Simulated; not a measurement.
ZnGeAs2:

```
CELL_PARAMETERS angstrom
-2.83500 2.83500 5.57500
2.83500 -2.83500 5.57500
2.83500 2.83500 -5.57500
ATOMIC_POSITIONS crystal
As 0.13900 0.62500 0.01400
As 0.87500 0.86100 0.48600
As 0.61100 0.12500 0.98600
As 0.37500 0.38900 0.51400
Ge 0.25000 0.75000 0.50000
Ge 0.50000 0.50000 0.00000
Zn 0.75000 0.25000 0.50000
Zn 0.00000 0.00000 0.00000
```

Base run:

```yaml
Program: an electronic-structure code
Functional: PBE0
Potentials_or_basis: built-in PAW
Cutoff: 420 eV
Density_cutoff: 1680 eV
k_mesh: 4 × 4 × 4
Occupations: fixed
Spin: no spin polarisation
```

Its results: band gap on the k mesh 1.78 eV, direct; largest force 0.656 eV/Å.

The run is repeated on the same cell with these changes: functional from PBE0 to HSE06; level from pbe0 to hse06. What comes out?

Band gap on the k mesh 1.21 eV, direct; largest force 0.656 eV/Å.

Caveats: the PAW data sets come from PBE, with cores solved anew for the run's functional, which leaves a small shift of forces and pressure.

Not every run made on this cell is shown here.

Wall times with 8 atoms in the input: HSE06 band structure, 96 s; PBE0 band structure, 96 s. They ran on one NVIDIA H100 GPU, with 2 threads of AMD EPYC 7R13 (Zen 3). This isn't a like-for-like benchmark. The hosts were shared, so the times are rough. The program was a development build.
